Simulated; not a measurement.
**BaZnO2 (P3_121)**

The calculation used DFT PBE, scalar-relativistic, plane waves, PAW.

Cutoff 420 eV; k points 6×6×4 on the computed 12-atom cell (Γ-centred); Gaussian smearing, width 0.02 eV; no spin polarisation.

The structure is relaxed at this level of theory with its symmetry kept. Whether it is the stable form of this composition wasn't checked.

```xyz
12
Lattice="5.9349 0.0000 0.0000 -2.9674 5.1398 0.0000 0.0000 0.0000 6.7903" Properties=species:S:1:pos:R:3 pbc="T T T"
Ba    3.8850    0.0000    5.6586
Ba   -1.9425    3.3645    1.1317
Ba    1.0249    1.7752    3.3952
Zn    3.4733    0.0000    2.2634
Zn   -1.7367    3.0080    4.5269
Zn    1.2308    2.1318    0.0000
O     2.1338    0.6236    0.8303
O     4.3280    1.5361    3.0937
O     2.4406    2.9801    5.3572
O    -0.5268    2.1597    5.9600
O    -0.8337    4.5162    3.6966
O     1.3605    3.6037    1.4331
```

(1) Formation energy from the elements' standard states (uncorrected)?

(2) Kohn–Sham band gap?

(3) Löwdin character of the top 1 eV of the valence band?

(4) Löwdin character of the lowest 1 eV of the conduction band?

Spin-orbit coupling is left out, which matters for the bands of heavy elements.

Answers

(1) -2.032 eV/atom.

(2) 2.37 eV.

(3) O 2p 85 %, Zn 3d 9 %.

(4) Ba 6s 39 %, O 2s 17 %, Zn 4s 17 %, O 2p 15 %, unprojected 6 %.

Timing: 4 timed runs behind this took 3.5 to 62 s of wall time each, on 1 to 2 threads (processor not recorded). Among them: PBE single point, 62 s on 2 threads. The program was a development build.
